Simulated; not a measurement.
# Mo3Se4: field gradients at two levels of theory

Cell: a structure deposited in the COD whose atoms were relaxed with PBE, the cell held.

```cif
data_Mo3Se4
_symmetry_space_group_name_H-M 'R-3:H'
_symmetry_Int_Tables_number 148
_cell_length_a 9.5450
_cell_length_b 9.5450
_cell_length_c 11.2100
_cell_angle_alpha 90.000
_cell_angle_beta 90.000
_cell_angle_gamma 120.000
loop_
_atom_site_label
_atom_site_type_symbol
_atom_site_symmetry_multiplicity
_atom_site_Wyckoff_symbol
_atom_site_fract_x
_atom_site_fract_y
_atom_site_fract_z
Mo Mo 18 f 0.8288 0.8484 0.3944
Se7 Se 18 f 0.9615 0.6705 0.4181
Se13 Se 6 c 0.0000 0.0000 0.2138
```

One atom of each set is listed; the run and its k-mesh use a cell of 14 atoms with edges of 6.66, 6.66, 6.66 Å.

First run. The numbers come from a DFT calculation (PBE, plane waves and PAW, scalar-relativistic, 420 eV cutoff, Γ-centred 6×6×6 k-points, Fermi–Dirac smearing 0.05 eV).

```tsv
site	V_zz (10²¹ V/m²)	η
Mo	3.54	0.66
Se7	-8.81	0.74
Se13	-3.37	0.00
```

Second run. The same atoms and settings, except that the functional is r2SCAN and the cutoff is 500 eV.

Q: Given the first result, estimate the second.

A: 

| site | V_zz | η | change of V_zz |
| --- | --- | --- | --- |
| Mo | 3.58 | 0.66 | +0.04 |
| Se7 | -9.22 | 0.73 | -0.41 |
| Se13 | -3.57 | 0.00 | -0.20 |

The largest change of V_zz is on Se7, from -8.81 to -9.22. In per cent, |V_zz| changes by +1 on Mo, +5 to +6 on Se (all sites that start above 2).

With no gap above 0.1 eV, as in a metal, the gradients can converge slowly in k. Without spin–orbit coupling (the program notes it for Mo) the gradients can shift by some per cent, and by up to a factor of two, as the program warns.
For the second run: The largest force is 0.4 eV/Å, so the atoms aren't at the calculated equilibrium and relaxing them would move these values.

Cost: of two timed runs behind this (inputs of 14 atoms), the shorter took 63 s of wall time and the longer 74 s, on 4 threads of Intel Xeon Platinum 8259CL (Skylake/Cascade Lake). Launch command: `dft run input.yaml --threads 4 --pin off --max-ram 8192MiB --backend cpu --events-out ev --progress --plain --runs-dir out`. The hosts were shared with other jobs. The program was a development build.
